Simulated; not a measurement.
# Cs4TlSbCl12: the band gap up the ladder of functionals

The task here is to estimate one member of a computed series from the others.

Code: an electronic-structure code. PAW datasets, plane waves. Calculated at 0 K for a non-magnetic cell.

## The structure to begin with

The cell was relaxed beforehand with r2SCAN.

Space group P4/mmm (No. 123), tetragonal; conventional cell a = 7.469 Å, c = 10.477 Å, 32.47 Å³ an atom. Cs has 12 Cl at 3.55–3.91 Å; Tl has 6 Cl at 2.61–2.63 Å; Sb has 6 Cl at 2.40 Å; Cl has 1 Tl at 2.63 Å and 4 Cs at 3.74 Å; Cl has 1 Sb at 2.40 Å.

Coordinates:

```cif
data_structure
_symmetry_space_group_name_H-M 'P4/mmm'
_symmetry_Int_Tables_number 123
_cell_length_a 7.4686
_cell_length_b 7.4686
_cell_length_c 10.4766
_cell_angle_alpha 90.000
_cell_angle_beta 90.000
_cell_angle_gamma 90.000
_cell_volume 584.39
loop_
_atom_site_label
_atom_site_type_symbol
_atom_site_symmetry_multiplicity
_atom_site_Wyckoff_symbol
_atom_site_fract_x
_atom_site_fract_y
_atom_site_fract_z
_atom_site_occupancy
Cs1 Cs 4 i 0.50000 0.00000 0.77409 1
Tl1 Tl 1 a 0.00000 0.00000 0.00000 1
Sb1 Sb 1 d 0.50000 0.50000 0.50000 1
Cl1 Cl 2 g 0.00000 0.00000 0.74912 1
Cl2 Cl 2 h 0.50000 0.50000 0.27132 1
Cl3 Cl 4 k 0.72702 0.72702 0.50000 1
Cl4 Cl 4 j 0.24692 0.24692 0.00000 1
```

The first run:

The input, input.yaml:

```yaml
crystal:
  lattice:
    - [7.4686415129, 0.0, 0.0]
    - [0.0, 7.4686415129, 0.0]
    - [0.0, 0.0, 10.4766414217]
  atoms:
    - { symbol: Cs, position: [0.5, 0.0, 0.7740872507] }
    - { symbol: Cs, position: [0.0, 0.5, 0.2259127493] }
    - { symbol: Cs, position: [0.5, 0.0, 0.2259127493] }
    - { symbol: Cs, position: [0.0, 0.5, 0.7740872507] }
    - { symbol: Tl, position: [0.0, 0.0, 0.0] }
    - { symbol: Sb, position: [0.5, 0.5, 0.5] }
    - { symbol: Cl, position: [0.0, 0.0, 0.7491238145] }
    - { symbol: Cl, position: [0.5, 0.5, 0.2713241519] }
    - { symbol: Cl, position: [0.7270244918, 0.7270244918, 0.5] }
    - { symbol: Cl, position: [0.246923291, 0.246923291, 0.0] }
    - { symbol: Cl, position: [0.7270244918, 0.2729755082, 0.5] }
    - { symbol: Cl, position: [0.246923291, 0.753076709, 0.0] }
    - { symbol: Cl, position: [0.0, 0.0, 0.2508761855] }
    - { symbol: Cl, position: [0.5, 0.5, 0.7286758481] }
    - { symbol: Cl, position: [0.2729755082, 0.2729755082, 0.5] }
    - { symbol: Cl, position: [0.753076709, 0.753076709, 0.0] }
    - { symbol: Cl, position: [0.2729755082, 0.7270244918, 0.5] }
    - { symbol: Cl, position: [0.753076709, 0.246923291, 0.0] }
kpoints:
  mp_grid: { grid: [4, 4, 4] }
  band_path:
    path:
      - [[0.0, 0.0, 0.0], [-8.796077149655e-51, 0.5, 0.0], [0.5, 0.5, 0.0], [0.0, 0.0, 0.0], [0.0, 0.0, 0.5], [-8.796077149655e-51, 0.5, 0.5], [0.5, 0.5, 0.5], [0.0, 0.0, 0.5]]
      - [[-8.796077149655e-51, 0.5, 0.0], [-8.796077149655e-51, 0.5, 0.5]]
      - [[0.5, 0.5, 0.0], [0.5, 0.5, 0.5]]
    npoints: 10
hamiltonian:
  xc: pbe
scf:
  occupations: { method: fermi_dirac, width: 0.02 }
  n_extra_bands: 8
output:
  forces: true
  stress: true
  eigenvalues: true
  write_density: true
  write_potential: true
  elf: true
  volumetric_format: npy
```

Steps of the session up to this table: PBE band path; Single point with r2SCAN; HSE06; Single point with PBE+SOC; PBE0.

One table of the session follows, with a row left open; its other results are not shown here.

| level | gap (eV) |
| --- | --- |
| PBE | ? |
| r2SCAN | 1.23 |
| HSE06 | 1.95 |
| PBE+SOC | 0.90 |
| PBE0 | 2.69 |

**Question.** Estimate the row for PBE.

**Answer.** gap (eV): 0.91. In the column «gap (eV)» it lies between PBE+SOC (0.90) and r2SCAN (1.23).

Meshes: PBE 4×4×4, r2SCAN 4×4×4, HSE06 2×2×2, PBE+SOC 4×4×4, PBE0 2×2×2

What this shows: PBE+SOC gives the least gap, 0.90 eV, and PBE0 the largest, 2.69 eV. PBE reaches 47 % of the HSE06 value, and r2SCAN 63 %. PBE0 lies 0.74 eV above HSE06, which differs from it by screening the long-range exchange.

Limits of these values: Warnings in the runs' records: stress scf threshold loose, stress exchange threshold loose.

Cost: 5 timed runs behind this (inputs of 18 atoms) took 5.1 to 76 s of wall time each (median 8.6 s), on one NVIDIA H100 GPU, with 4 threads of AMD EPYC 7R13 (Zen 3). Of these: r2SCAN single point, 5.1 s; PBE band structure, 5.5 s; HSE06 single point, 40 s; PBE0 single point, 76 s. Each time covers all that its run computed. The hosts were shared with other jobs. The program was a development build.
